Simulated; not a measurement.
Crystal: TaF3.

```
Ta F
1.0
     3.90120    0.00000    0.00000
     0.00000    3.90120    0.00000
     0.00000    0.00000    3.90120
Ta F
1 3
Direct
  0.00000 0.00000 0.00000
  0.00000 0.00000 0.50000
  0.00000 0.50000 0.00000
  0.50000 0.00000 0.00000
```

| Property | Result |
| --- | --- |
| Program | unnamed code |
| Task | relaxation of cell and atoms |
| Functional | PBE |
| Potentials or basis | built-in PAW |
| Cutoff | 420 eV (not typed: the program's choice for these potentials) |
| k mesh | 7 × 7 × 7 |
| Occupations | fermi-dirac, width 0.05 eV |
| Spin | no spin polarisation |

At the start: volume 14.84 Å³/atom.

Task: Where does the relaxation end?

Result: It ends after 10 steps and the volume is 17.55 Å³/atom (+18.3 %); space group Pm-3m (No. 221, to 0.05 Å).

Step by step:
```
step  energy change (eV)  largest force (eV/Å)  volume (Å³)
   1              0.0000                0.0000        59.37
   2             -0.6465                0.0000        67.82
   3             -0.6504                0.0000        68.70
   4             -0.6501                0.0000        68.86
   5             -0.7367                0.0000        68.86
   6             -0.7414                0.0000        69.95
   7             -0.7408                0.0000        70.18
   8             -0.7454                0.0000        70.18
   9             -0.7453                0.0000        70.22
  10             -0.7454                0.0000        70.22
```

Final structure:
```
CELL_PARAMETERS angstrom
4.12554 0.00000 0.00000
0.00000 4.12554 0.00000
0.00000 0.00000 4.12554
ATOMIC_POSITIONS crystal
Ta 0.00000 0.00000 0.00000
F 0.00000 0.00000 0.50000
F 0.00000 0.50000 0.00000
F 0.50000 0.00000 0.00000
```

Caveat: the volume moved by over 15 %; the plane-wave basis is chosen anew once the cell has moved, so the energies of steps on either side of that aren't comparable; the pressure holds a Pulay correction of +0.5 GPa for the finite cutoff.

The PBE cell relaxation behind this (4 atoms in its input) took 10 s of wall time on 2 threads of Arm Neoverse V1, with a peak memory of 0.33 GiB. Command: `dft run input.yaml --threads 2 --pin off --max-ram 5632MiB --backend cpu --events-out ev --progress --plain --runs-dir out`. The host was shared with other jobs. The program was a development build.
